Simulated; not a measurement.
## CuAu: the effect of functional

CuAu:

```
Au Cu
1.0
     2.79188    0.00000    0.00000
     0.00000    2.79188    0.00000
     0.00000    0.00000    3.66027
Au Cu
1 1
Direct
  0.00000 0.00000 0.00000
  0.50000 0.50000 0.50000
```

The cell isn't the ideal one: volume scaled by 0.98.

Alike in all runs:

| Item | Value |
| --- | --- |
| Program | unnamed code |
| Task | single point |
| Potentials or basis | all-electron LAPW, scalar-relativistic |
| Cutoff | 276 eV (chosen from the basis error) |
| Basis error allowed | 0.001 eV/atom |
| k mesh | 9 × 9 × 7 |
| Occupations | fermi-dirac, width 0.05 eV |
| Spin | no spin polarisation |

```csv
functional,pressure (GPa)
LDA,-6.1
PBEsol,-0.7
r2SCAN,?
```

Problem. What does the run with functional r2SCAN give?

Solution. Pressure 3.0 GPa.

Wall times with 2 atoms in the input: LDA single point, 20 s; PBEsol single point, 24 s; r2SCAN single point, 34 s. They ran on one thread of Arm Neoverse V2. This isn't a like-for-like benchmark. The hosts were shared with other jobs. The program was a development build.
